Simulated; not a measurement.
## BaGaGeH: computed DOS

```yaml
crystal:
  lattice:
    - [4.37580, 0.00000, 0.00000]
    - [-2.18790, 3.78955, 0.00000]
    - [0.00000, 0.00000, 5.26870]
  atoms:
    - { symbol: Ba, position: [0.33333, 0.66667, 0.00000] }
    - { symbol: Ga, position: [0.00000, 0.00000, 0.55060] }
    - { symbol: Ge, position: [0.66667, 0.33333, 0.44630] }
    - { symbol: H, position: [0.00000, 0.00000, 0.88300] }
```

The geometry is COD entry 4124024, unchecked; take it as a test cell.

No spin–orbit coupling, which matters for the heavy atoms here.

Computed with DFT, PBEsol, all-electron LAPW, scalar-relativistic.

Sampling and basis: a Γ-centred 8×8×6 k mesh, Fermi–Dirac smearing of 0.02 eV, basis error target 1 meV/atom, no spin polarisation.

States per eV and cell, averaged over 0.6 eV, from -13.0 to 3.6 eV, with energies (bin centres) from the valence-band top; empty bins are left out. The partial columns, the largest 3 alone, are projections on Löwdin-orthogonalised atomic shells (those that the program's projection atoms carry: the occupied ones and, for some elements, an empty d or f shell; other empty shells have no column), summed over atoms of an element. Weights on diffuse s and p shells depend on that basis and aren't pure angular character.

```tsv
E (eV)	total	Ba 5p	Ge 4p	Ga 4p
-12.8	9.65	9.07	0.12	0.18
-12.2	0.01	0.01	0.00	0.00
-9.8	0.03	0.00	0.00	0.00
-9.2	0.54	0.04	0.02	0.03
-8.6	1.16	0.08	0.05	0.13
-8.0	1.50	0.06	0.07	0.28
-7.4	0.10	0.00	0.00	0.02
-6.8	0.18	0.01	0.04	0.01
-6.2	1.40	0.06	0.24	0.15
-5.6	1.03	0.04	0.11	0.16
-5.0	0.70	0.02	0.04	0.13
-4.4	0.03	0.00	0.00	0.01
-3.2	2.27	0.08	0.56	0.72
-2.6	1.05	0.02	0.39	0.35
-2.0	1.45	0.02	0.67	0.54
-1.4	1.25	0.01	0.64	0.46
-0.8	3.64	0.06	2.34	0.46
-0.2	0.34	0.00	0.19	0.06
0.4	0.04	0.00	0.01	0.01
1.0	0.80	0.00	0.11	0.25
1.6	1.96	0.01	0.32	0.47
2.2	2.37	0.01	0.30	0.47
2.8	2.58	0.01	0.28	0.43
3.4	3.02	0.01	0.36	0.43
```

(1) Which of the resolved shells contributes most in the top eV of the valence band?

## Answers

(1) Ge 4p, with 64 % of all states there; Ga 4p follows with 13 %.

Run time: the run behind this (4 atoms in its input) took 2.9 min of wall time on one thread of Arm Neoverse V2, with a peak memory of 0.62 GiB. Launch command: `dft run input.yaml --threads 1 --pin off --max-ram 4096MiB --backend cpu --events-out ev --progress --plain --runs-dir out`. The host was shared with other jobs. The program was a development build.
